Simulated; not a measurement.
## Calculated ⁸⁵Rb NMR of the central transition for Rb2TaF7

Cell: a computed structure from the Materials Project (it need not be an observed phase), atoms as given.

```cif
data_Rb2TaF7
_symmetry_space_group_name_H-M 'Pmmn:1'
_symmetry_Int_Tables_number 59
_cell_length_a 5.8237
_cell_length_b 5.8890
_cell_length_c 10.4652
_cell_angle_alpha 90.000
_cell_angle_beta 90.000
_cell_angle_gamma 90.000
loop_
_atom_site_label
_atom_site_type_symbol
_atom_site_symmetry_multiplicity
_atom_site_Wyckoff_symbol
_atom_site_fract_x
_atom_site_fract_y
_atom_site_fract_z
Rb1 Rb 2 b 0.0000 0.5000 0.3624
Rb3 Rb 2 a 0.0000 0.0000 0.9944
Ta Ta 2 b 0.0000 0.5000 0.7561
F7 F 8 g 0.7560 0.2840 0.7982
F15 F 2 b 0.0000 0.5000 0.9492
F17 F 4 e 0.0000 0.2969 0.6075
```

One atom of each set is listed.

The numbers come from a DFT calculation (r2SCAN, plane waves and PAW, scalar-relativistic, 500 eV cutoff, Γ-centred 4×4×2 k-points, Fermi–Dirac smearing 0.02 eV).

⁸⁵Rb has I = 5/2 and Q = 276.0 mb (Pyykkö 2018); at 35.2 T its Larmor frequency is ν₀ = 145.2 MHz. Only the quadrupole interaction is simulated: positions count from each site's isotropic chemical shift, and shift anisotropy, dipolar and J coupling are left out, though they dominate static lines narrower than about 10 kHz.

The Rb sites: Rb1 (2 atoms; 6 F at 2.80–2.83 Å); Rb3 (2 atoms; 12 F at 2.92–3.01 Å).

Fitted components of the simulated spectrum:

```
component  |C_Q| (MHz)     η
        A         3.07  0.72
        B         27.0  0.11
```

Q: Which site most likely gives which component?

A: By the calculation, A is Rb3, B is Rb1. Like point charges on the first shell alone (each adding as 1/d³) would give the same order.

Without spin–orbit coupling (the program notes it for Rb) the gradients can shift by some per cent, and by up to a factor of two, as the program warns.

Hardware: 1 thread of Intel Xeon Platinum 8559C (Emerald Rapids) (x86_64; 32 cores open to the job, memory cap 2.5 GiB, no GPU), a shared host with a load of 0.3 a core. Wall time 68 s, CPU time 69 s, peak memory 1.6 GiB.
